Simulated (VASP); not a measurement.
# Li3BrO in VASP: convergence with SIGMA

The system is Li3BrO.

```
CELL_PARAMETERS angstrom
4.05600 0.00000 0.00000
0.00000 4.05600 0.00000
0.00000 0.00000 4.05600
ATOMIC_POSITIONS crystal
Br 0.50000 0.50000 0.50000
O 0.00000 0.00000 0.00000
Li 0.00000 0.00000 0.50000
Li 0.00000 0.50000 0.00000
Li 0.50000 0.00000 0.00000
```

| Property | Result |
| --- | --- |
| Program | VASP 6.6.1 |
| Task | single point |
| Functional | PBE |
| Potentials or basis | VASP PAW PBE potentials, release 64 (Br, O, Li_sv) |
| Cutoff | 520 eV |
| k mesh | 7 × 7 × 7 |
| Occupations | methfessel-paxton, width 0.3 eV |
| Spin | no spin polarisation |

These are the settings of the first run; the series varies SIGMA, with any setting tied to it.

Hardware: 1 thread of Intel(R) Xeon(R) 6975P-C (Granite Rapids) (shared host).

```tsv
SIGMA	energy less the tightest run, at zero smearing (meV/atom)	gap on the mesh (eV)	SCF cycles	CPU time (s)	peak memory (GiB)
0.3 eV	0.53	4.120	27	22	0.17
0.2 eV	-0.01	4.119	29	27	0.16
0.15 eV	-0.17	4.120	25	21	0.16
0.1 eV	0.01	4.117	26	21	0.16
0.05 eV	0.01	4.116	28	22	0.16
0.02 eV	0.00	4.117	29	26	0.17
0.01 eV	0.00	4.118	25	20	0.17
```

Against the tightest run, the energy stays within 1 meV/atom from 0.3 eV on; the gap on the mesh stays within 0.01 eV from 0.3 eV on. The tightest run that finished is the yardstick and may itself not be fully converged.

Caveat, for the tightest run too: an odd mesh through Γ misses points on the zone boundary, where band edges often lie.
